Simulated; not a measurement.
**Se on an N site in GaN, calculated**

Computed with a plane-wave PAW code (scalar-relativistic, PAW set soft_2): PBE, collinear spin where a state has unpaired electrons to hold, 420 eV cutoff, k-mesh 2×2×2 shifted by half a step.

The relaxed host crystal (Kohn–Sham gap 1.71 eV over the whole zone):

```
Ga N
1.0
     3.21836    0.00000    0.00000
    -1.60918    2.78718    0.00000
     0.00000    0.00000    5.24311
Ga N
2 2
Direct
  0.66667 0.33333 0.49913
  0.33333 0.66667 0.99913
  0.66667 0.33333 0.87587
  0.33333 0.66667 0.37587
```

Supercell of 36 atoms, rows of the matrix [[2,1,1],[-1,1,1],[-1,-2,1]] times the cell vectors; Se on an N site at (0.667, 0.333, 0.876) in fractions of the cell above. Atoms are relaxed at the host's cell; charged cells sit in a uniform background.

The defect was relaxed in the charges +1, 0. Distances from the Se atom (Å), by shell of the perfect crystal:

| shell | perfect crystal | state A | state B |
| --- | --- | --- | --- |
| 4 Ga | 1.97 | 2.34 (2.33 to 2.35) | 2.32 (2.31 to 2.34) |
| 12 N | 3.22 | 3.27 (3.25 to 3.32) | 3.27 (3.24 to 3.33) |
| 1 Ga | 3.27 | 3.31 | 3.31 |

| state | moment of the cell (μB) | moment on Se (μB) | gap of the cell on the mesh (eV) | carriers |
| --- | --- | --- | --- | --- |
| A | 0.50 | 0.00 | 0.00 | in a band of the host or near its edge |
| B | 0.00 | 0.00 | 3.04 | none in the bands |

On this mesh the host's own supercell has a gap of 3.09 eV.

Problem. Which state has which charge?

Solution. A has charge 0; B has charge +1.

Problem. What do these numbers say about the valence and the carriers?

Solution. At charge 0 a carrier lies in a band of the host or at its edge (levels aligned by the semicore states), so it isn't shown to be bound to the defect (semilocal functionals spread carriers too far and can miss a bound one), and no level is taken from that state.

No formation energy is given, since the neutral cell holds a carrier in a band.

Caveats: semilocal functionals make gaps too small, which shifts levels too; small supercell, so energies and levels can be off by tenths of an eV; the atoms kept the symmetry of the start, so a distorted state could lie lower.

Timing: 6 of the runs behind this took 1.8 to 89 s of wall time each (median 13 s), on 8 threads of Arm Neoverse V1. Among them: PBE single point (36 atoms), 5.8 s; PBE cell relaxation (4 atoms), 6.7 s; PBE phonon run, 19 s; PBE relaxation (2 runs, 36 atoms), 24 to 89 s each. Launch command: `dft run input.yaml --threads 8 --pin off --max-ram 16384MiB --backend cpu --events-out ev --progress --plain --runs-dir out`. The times give a sense of scale, and aren't a controlled comparison. The machines were shared, and the program was a development build.
